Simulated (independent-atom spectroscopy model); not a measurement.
Re₂P₅: neutron scattering length density

Material: Re₂P₅, density 7.98 g/cm³ (from a DFT-relaxed cell). Calculated from tabulated bound coherent scattering lengths (real part) and cross sections, with absorption scaled as 1/v; nuclear scattering only.

Wavelength 1.798 Å.

| Item | Value |
| --- | --- |
| Scattering length density | 4.01 × 10⁻⁶ Å⁻² |
| Critical q | 0.0142 Å⁻¹ |
| Absorption coefficient | 1.64 cm⁻¹ |
| Incoherent coefficient | 0.0166 cm⁻¹ |
| N × coherent cross section (no crystal structure) | 0.344 cm⁻¹ |
| 1/e length, absorption and incoherent | 6.03 mm |
| X-ray scattering length density at Cu Kα (rₑNΣf₁, Henke) | 55.7 × 10⁻⁶ Å⁻² |
